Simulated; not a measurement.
**SiOs: the cell at several levels of theory**

An exercise on one series of results from a longer session: the logs are not shown, and one member is left open.

Program: an electronic-structure code. PAW datasets, plane waves, zero pressure. (Simulation; spin polarisation is off.)

## The cell

It is cubic, P2_13 (No. 198); a = 4.766 Å in the conventional setting, 13.53 Å³ an atom. Around Si lie 4 Os at 2.37–2.41 Å; around Os lie 4 Si at 2.37–2.41 Å.

As a file:

```
Si Os
1.0
     4.76599    0.00000    0.00000
     0.00000    4.76599    0.00000
     0.00000    0.00000    4.76599
Si Os
4 4
Direct
  0.16476 0.33524 0.66476
  0.33524 0.66476 0.16476
  0.66476 0.16476 0.33524
  0.83524 0.83524 0.83524
  0.87717 0.62283 0.37717
  0.62283 0.37717 0.87717
  0.37717 0.87717 0.62283
  0.12283 0.12283 0.12283
```

Set-up of the first run:

File input.yaml:

```yaml
crystal:
  lattice:
    - [4.76599176, 0.0, 0.0]
    - [0.0, 4.76599176, 0.0]
    - [0.0, 0.0, 4.76599176]
  atoms:
    - { symbol: Si, position: [0.16476255, 0.33523745, 0.66476255] }
    - { symbol: Si, position: [0.33523745, 0.66476255, 0.16476255] }
    - { symbol: Si, position: [0.66476255, 0.16476255, 0.33523745] }
    - { symbol: Si, position: [0.83523745, 0.83523745, 0.83523745] }
    - { symbol: Os, position: [0.87716635, 0.62283365, 0.37716635] }
    - { symbol: Os, position: [0.62283365, 0.37716635, 0.87716635] }
    - { symbol: Os, position: [0.37716635, 0.87716635, 0.62283365] }
    - { symbol: Os, position: [0.12283365, 0.12283365, 0.12283365] }
kpoints:
  mp_grid: { grid: [6, 6, 6] }
hamiltonian:
  xc: pbe
scf:
  occupations: { method: fermi_dirac, width: 0.02 }
relax:
  f_tol: 0.005
  cell: {}
```

Started as:

```bash
$ dft run input.yaml --threads 2 --pin off --max-ram 18432MiB --backend cpu --events-out ev --progress --plain --runs-dir out
```

Among the steps run: Relaxation with PBE; r2SCAN: cell and atoms; Relaxation with PBEsol; LDA: cell and atoms.

One table of the session follows, with a row left open; its other results are not shown here.

| level | a (Å) | volume (Å³/atom) |
| --- | --- | --- |
| PBE | 4.789 | 13.730 |
| r2SCAN | ? | ? |
| PBEsol | 4.743 | 13.334 |
| LDA | 4.721 | 13.150 |

Q: Estimate the row for r2SCAN from the others.

The run gave: a (Å): 4.758; volume (Å³/atom): 13.463. In the column «a (Å)» it lies between PBEsol (4.743) and PBE (4.789).

The first relaxation changed the volume by +1.5 % from the start. The volume runs from LDA (least) to PBE (most), a spread of 4.4 %, or 1.4 % in length if all axes shared it alike.

Wall-clock times with 8 atoms in the input: LDA relaxation, 16 s; PBE relaxation, 18 s; PBEsol relaxation, 19 s; r2SCAN relaxation, 38 s. They ran on 2 threads of AMD EPYC 7R13 (Zen 3). The times give a sense of scale, and aren't a controlled comparison. The hosts were shared, and the program was a development build.
